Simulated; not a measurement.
Geometry optimisation: input, command and trajectory.

```yaml
crystal:
  lattice:
    - [2.3988000139, 1.3849478338, 4.4627087]
    - [-2.3988000139, 1.3849478338, 4.4627087]
    - [0.0, -2.7698956675, 4.4627087]
  atoms:
    - { symbol: Al, position: [0.0, 0.0, 0.0] }
    - { symbol: Al, position: [0.5, 0.5, 0.5] }
    - { symbol: Al, position: [0.69319815, 0.69319815, 0.69319815] }
    - { symbol: Al, position: [0.30680185, 0.30680185, 0.30680185] }
    - { symbol: O, position: [0.39603771, 0.10797252, 0.72036147] }
    - { symbol: O, position: [0.89202748, 0.27963853, 0.60396229] }
    - { symbol: O, position: [0.27963853, 0.60396229, 0.89202748] }
    - { symbol: O, position: [0.72036147, 0.39603771, 0.10797252] }
    - { symbol: O, position: [0.10797252, 0.72036147, 0.39603771] }
    - { symbol: O, position: [0.60396229, 0.89202748, 0.27963853] }
basis:
  ecutwfc: 420
kpoints:
  mp_grid: { grid: [6, 6, 6] }
hamiltonian:
  xc: pbe
scf:
  occupations: { method: gaussian, width: 0.1 }
  lower_state_search: "off"
output:
  forces: true
  stress: true
  eigenvalues: true
relax:
  adjacent_minimum: "off"
  f_tol: 0.04
  max_steps: 70
  cell: { stress_tol: 0.4 }
```

```bash
dft run input.yaml --threads 1 --pin off --max-ram 2560MiB --backend cpu --events-out ev --progress --plain --runs-dir out
```

Theory: DFT PBE, scalar-relativistic, plane waves, PAW.

Of 6 frames 6 are shown, positions in Å and forces in eV/Å; the SCF threshold varies from step to step. Steps run on the plane waves of an earlier cell, with a Pulay correction in the pressure. The basis is chosen afresh for the last frame, the zero of the energies, and at times for earlier ones too; energy and pressure step there, also at an unchanged geometry.

```xyz
10
Lattice="2.3988 1.3849 4.4627 -2.3988 1.3849 4.4627 0.0000 -2.7699 4.4627" Properties=species:S:1:pos:R:3:forces:R:3 pbc="T T T" step=1 free_energy_over_end_meV_per_atom=7.71 pressure_GPa=8.02
Al    0.0000    0.0000    0.0000    0.0000    0.0000    0.0000
Al    0.0000    0.0000    6.6941    0.0000    0.0000    0.0000
Al    0.0000    0.0000    9.2806    0.0000    0.0000    0.0478
Al    0.0000    0.0000    4.1075    0.0000    0.0000   -0.0478
O     0.6910   -1.2973    5.4640   -0.0212   -0.0913    0.2306
O     1.4690   -0.0502    7.9241    0.0685   -0.0640   -0.2306
O    -0.7780   -1.2471    7.9241   -0.0897   -0.0273   -0.2306
O     0.7780    1.2471    5.4640    0.0897    0.0273    0.2306
O    -1.4690    0.0502    5.4640   -0.0685    0.0640    0.2306
O    -0.6910    1.2973    7.9241    0.0212    0.0913   -0.2306
10
Lattice="2.4085 1.3906 4.4918 -2.4085 1.3906 4.4918 0.0000 -2.7811 4.4918" Properties=species:S:1:pos:R:3:forces:R:3 pbc="T T T" step=2 free_energy_over_end_meV_per_atom=3.38 pressure_GPa=4.44
Al    0.0000    0.0000    0.0000    0.0000    0.0000    0.0000
Al    0.0000    0.0000    6.7377    0.0000    0.0000    0.0000
Al    0.0000    0.0000    9.3381    0.0000    0.0000    0.0424
Al    0.0000    0.0000    4.1372    0.0000    0.0000   -0.0424
O     0.6948   -1.3027    5.4997   -0.0150   -0.0540    0.1238
O     1.4756   -0.0496    7.9757    0.0393   -0.0400   -0.1238
O    -0.7808   -1.2531    7.9757   -0.0543   -0.0140   -0.1238
O     0.7808    1.2531    5.4997    0.0543    0.0140    0.1238
O    -1.4756    0.0496    5.4997   -0.0393    0.0400    0.1238
O    -0.6948    1.3027    7.9757    0.0150    0.0540   -0.1238
10
Lattice="2.4232 1.3991 4.5176 -2.4232 1.3991 4.5176 0.0000 -2.7981 4.5176" Properties=species:S:1:pos:R:3:forces:R:3 pbc="T T T" step=3 free_energy_over_end_meV_per_atom=1.90 pressure_GPa=0.17
Al    0.0000    0.0000    0.0000    0.0000    0.0000    0.0000
Al    0.0000    0.0000    6.7764    0.0000    0.0000    0.0000
Al    0.0000    0.0000    9.3909    0.0000    0.0000    0.0381
Al    0.0000    0.0000    4.1619    0.0000    0.0000   -0.0381
O     0.7000   -1.3110    5.5316   -0.0067   -0.0022    0.0094
O     1.4853   -0.0493    8.0212   -0.0014   -0.0069   -0.0094
O    -0.7854   -1.2617    8.0212   -0.0053    0.0047   -0.0094
O     0.7854    1.2617    5.5316    0.0053   -0.0047    0.0094
O    -1.4853    0.0493    5.5316    0.0014    0.0069    0.0094
O    -0.7000    1.3110    8.0212    0.0067    0.0022   -0.0094
10
Lattice="2.4232 1.3991 4.5176 -2.4232 1.3991 4.5176 0.0000 -2.7981 4.5176" Properties=species:S:1:pos:R:3:forces:R:3 pbc="T T T" step=4 free_energy_over_end_meV_per_atom=0.04 pressure_GPa=0.54
Al    0.0000    0.0000    0.0000    0.0000    0.0000    0.0000
Al    0.0000    0.0000    6.7764    0.0000    0.0000    0.0000
Al    0.0000    0.0000    9.3909    0.0000    0.0000    0.0372
Al    0.0000    0.0000    4.1619    0.0000    0.0000   -0.0372
O     0.7000   -1.3110    5.5316   -0.0074   -0.0022    0.0090
O     1.4853   -0.0493    8.0212   -0.0018   -0.0075   -0.0090
O    -0.7854   -1.2617    8.0212   -0.0056    0.0053   -0.0090
O     0.7854    1.2617    5.5316    0.0056   -0.0053    0.0090
O    -1.4853    0.0493    5.5316    0.0018    0.0075    0.0090
O    -0.7000    1.3110    8.0212    0.0074    0.0022   -0.0090
10
Lattice="2.4244 1.3997 4.5248 -2.4244 1.3997 4.5248 0.0000 -2.7995 4.5248" Properties=species:S:1:pos:R:3:forces:R:3 pbc="T T T" step=5 free_energy_over_end_meV_per_atom=0.11 pressure_GPa=0.03
Al    0.0000    0.0000    0.0000    0.0000    0.0000    0.0000
Al    0.0000    0.0000    6.7872    0.0000    0.0000    0.0000
Al    0.0000    0.0000    9.4067    0.0000    0.0000    0.0170
Al    0.0000    0.0000    4.1677    0.0000    0.0000   -0.0170
O     0.6997   -1.3112    5.5399    0.0034   -0.0059   -0.0006
O     1.4854   -0.0496    8.0346    0.0068    0.0000    0.0006
O    -0.7857   -1.2616    8.0346   -0.0034   -0.0058    0.0006
O     0.7857    1.2616    5.5399    0.0034    0.0058   -0.0006
O    -1.4854    0.0496    5.5399   -0.0068    0.0000   -0.0006
O    -0.6997    1.3112    8.0346   -0.0034    0.0059    0.0006
10
Lattice="2.4244 1.3997 4.5248 -2.4244 1.3997 4.5248 0.0000 -2.7995 4.5248" Properties=species:S:1:pos:R:3:forces:R:3 pbc="T T T" step=6 free_energy_over_end_meV_per_atom=0.00 pressure_GPa=0.05
Al    0.0000    0.0000    0.0000    0.0000    0.0000    0.0000
Al    0.0000    0.0000    6.7872    0.0000    0.0000    0.0000
Al    0.0000    0.0000    9.4067    0.0000    0.0000    0.0168
Al    0.0000    0.0000    4.1677    0.0000    0.0000   -0.0168
O     0.6997   -1.3112    5.5399    0.0033   -0.0058   -0.0007
O     1.4854   -0.0496    8.0346    0.0067   -0.0001    0.0007
O    -0.7857   -1.2616    8.0346   -0.0034   -0.0057    0.0007
O     0.7857    1.2616    5.5399    0.0034    0.0057   -0.0007
O    -1.4854    0.0496    5.5399   -0.0067    0.0001   -0.0007
O    -0.6997    1.3112    8.0346   -0.0033    0.0058    0.0007
```

Time: 21 s on 1 thread of Intel(R) Xeon(R) 6975P-C (Granite Rapids), with other jobs on the host, peak memory 0.43 GiB.

The k mesh is coarse.